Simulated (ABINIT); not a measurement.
Crystal: CaF2 (Fluorite).

```
CELL_PARAMETERS angstrom
0.00000 2.73100 2.73100
2.73100 0.00000 2.73100
2.73100 2.73100 0.00000
ATOMIC_POSITIONS crystal
Ca 0.00000 0.00000 0.00000
F 0.75000 0.75000 0.75000
F 0.25000 0.25000 0.25000
```

Base run:

| Property | Result |
| --- | --- |
| Program | ABINIT 10.8.3 (patched build) |
| Functional | PBE |
| Potentials or basis | JTH PAW PBE v2.0 |
| Cutoff | 626 eV |
| k mesh | 8 × 8 × 8 |
| Occupations | fermi-dirac, width 0.05 eV |
| Spin | no spin polarisation |

Its results: band gap on the k mesh 7.29 eV, indirect (least direct gap 7.54 eV); pressure 2.0 GPa.

Question: After a change of settings the same cell gave: band gap on the k mesh 7.95 eV, indirect (least direct gap 8.21 eV); pressure -2.0 GPa. Which change was it?
A. functional from PBE to LDA; potentials or basis from JTH PAW PBE v2.0 to JTH PAW LDA v2.0
B. functional from PBE to r2SCAN; cutoff from 626 eV to 762 eV; fine-grid cutoff from 1224.51 eV to 1360.57 eV
C. functional from PBE to PBEsol

Answer: B.

Caveats: the PAW data sets were made with another functional, which shifts forces and pressure a little (some runs).

Wall times with 3 atoms in the input: LDA band structure, 44 s; PBE band structure, 48 s; PBEsol band structure, 51 s; r2SCAN band structure, 3.7 min. They ran on one thread of Arm Neoverse V2. Launch command: `abinit run.abi > log 2>&1`. This isn't a like-for-like benchmark. The hosts were shared with other jobs, which can slow a run.
